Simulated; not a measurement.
Runs of the program on AgAu. It takes space group R-3m (No. 166, trigonal). The conventional cell has a = 2.915 Å, b = 2.915 Å, c = 14.192 Å, α = 90.00°, β = 90.00°, γ = 120.00°. Around Au (site symmetry -3m) lie 6 Ag at 2.90 Å and 6 Au at 2.92 Å. Ag (site symmetry -3m) has 6 Au at 2.90 Å and 6 Ag at 2.92 Å as nearest neighbours. The cell comes from a database or a generator and needn't be the stable form of this composition.

| task | level | cell | points for each segment of the path | gap on the mesh (eV) | pressure (GPa) | relaxed volume (Å³/atom) |
| --- | --- | --- | --- | --- | --- | --- |
| relaxation of cell and atoms | PBE0 | relaxed | - | none | 0.0 | 17.67 |
| single point | PBEsol0 | as given | - | none | -3.3 | - |
| relaxation of cell and atoms | B3LYP | relaxed | - | none | 0.0 | 19.07 |
| relaxation of cell and atoms | PBEsol0 | relaxed | - | none | 0.0 | 16.93 |
| relaxation of cell and atoms | HSE06 | relaxed | - | none | 0.0 | 17.67 |
| single point | PBE0 | as given | - | none | 2.1 | - |
| band structure | HSE03 | as given | 4 | none | 2.1 | - |
| band structure | HSE06 | as given | 4 | none | (a) | - |

Alike in all rows: potentials or basis built-in PAW; no spin polarisation; k mesh 6 × 6 × 6; cutoff (eV) 420; smearing fermi-dirac 0.05 eV; the mesh is coarse, so values aren't converged.

Q: Estimate the missing entries.

A: (a) 1.9.

Caveats: all runs use coarse meshes; the PAW data sets come from PBE, with cores solved anew for the run's functional, which leaves a small shift of forces and pressure; the plane-wave basis is chosen anew once the cell has moved, so the energies of steps on either side of that aren't comparable (some runs); the thresholds are loose for stress (some runs); spin-orbit coupling is left out, which moves the levels of the heavy elements (some runs).

A k mesh can miss the band edges, and the runs leave out spin-orbit coupling on Ag, Au.

A gap of «none» marks a metal or a gap under the smearing width.

Timing: 8 timed runs behind this (inputs of 2 atoms) took 32 s to 4.2 min of wall time each (median 67 s), on 2 threads of various AMD EPYC, Arm Neoverse and Intel Xeon processors, plus one NVIDIA H100 GPU for 4 of the runs. Of these: PBE0 single point, 32 s on 2 threads; PBEsol0 single point, 54 s on 2 threads; B3LYP cell relaxation, 69 s on one NVIDIA H100 GPU, with 2 threads; PBEsol0 cell relaxation, 4.2 min on 2 threads. Each time covers all that its run computed. The hosts were shared with other jobs. The program was a development build.
